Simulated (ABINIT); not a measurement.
Crystal: YbP.

```xyz
2
Lattice="0.0000 2.7757 2.7757 2.7757 0.0000 2.7757 2.7757 2.7757 0.0000" Properties=species:S:1:pos:R:3 pbc="T T T"
Yb    2.7757    2.7757    2.7757
P     0.0000    0.0000    0.0000
```

Base run:

* Program: ABINIT 10.8.3 (patched build)
* Functional: r2SCAN
* Potentials or basis: JTH PAW PBE v2.0
* Cutoff: 653 eV
* k mesh: 8 × 8 × 8
* Occupations: fermi-dirac, width 0.05 eV
* Spin: collinear spin, ferromagnetic start
* Starting moments: [1.0, 0.0] μB

Its results: band gap on the k mesh none (metal or under the smearing width); pressure 3.7 GPa; net moment 0.39 μB per cell; site moments Yb +0.36; P +0.00 μB.

Question: The run is repeated on the same cell with these changes: potentials or basis from JTH PAW PBE v2.0 to unnamed-code PAW PBE default generated set, frozen core; cutoff from 653 eV to 490 eV; fine-grid cutoff from 1251.72 eV to 979.61 eV. What comes out?

Answer: Band gap on the k mesh none (metal or under the smearing width); pressure 2.1 GPa; net moment 0.40 μB per cell; site moments Yb +0.38; P +0.01 μB.

Caveats: small starting moments can end in a higher magnetic state in this program; the PAW data sets were made with another functional, which shifts forces and pressure a little; spin-orbit coupling is left out, which moves the levels of the heavy elements; without U or exact exchange the f levels are misplaced, which can close gaps and shift moments and volumes; the atomic spheres overlap (some runs).

Time and hardware: of two timed runs behind this (r2SCAN single point; inputs of 2 atoms), the shorter needed 13 min of wall time and the longer 14 min, on 4 MPI ranks of Arm Neoverse N1. Launch command: `mpirun --bind-to none -np 4 abinit run.abi > log 2>&1`. The hosts were shared with other jobs, which can slow a run.
